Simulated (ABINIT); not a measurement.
Re: equation of state with LDA

Re:

```
CELL_PARAMETERS angstrom
2.76639 0.00000 0.00000
-1.38319 2.39576 0.00000
0.00000 0.00000 8.93885
ATOMIC_POSITIONS crystal
Re 0.66667 0.33333 0.75000
Re 0.00000 0.00000 0.50000
Re 0.33333 0.66667 0.25000
Re 0.00000 0.00000 0.00000
```

```yaml
Program: ABINIT 10.8.3 (patched build)
Task: equation of state
Functional: LDA
Potentials_or_basis: HGH LDA
Cutoff: 435 eV
k_mesh: 11 × 11 × 3
Occupations: fermi-dirac, width 0.05 eV
Spin: no spin polarisation
```

The equilibrium volume is 14.66 Å³/atom and the bulk modulus at fixed shape and positions is 389 GPa. The pressure derivative of the bulk modulus is 4.4.

Energy against volume, from the lowest point:
```csv
volume (Å³/atom),energy (meV/atom)
13.922,47.89
14.218,15.40
14.515,0.00
14.811,0.05
15.107,13.77
15.403,39.80
15.699,77.03
```

Wall time 2.7 min on 1 thread of Arm Neoverse V1 (shared host), peak memory 0.1 GiB.

Caveat: the cutoff is too short for stress, so the log's stress isn't used; pressures at fixed basis lie under the slope of the energies; the cell was scaled at fixed shape and fractional positions, which overstates the stiffness of a crystal with free parameters, most of all of layers and chains; HGH potentials are hard and often keep d shells in the core, so these values are rough. Spin-orbit coupling is left out, which matters for the levels of Re.
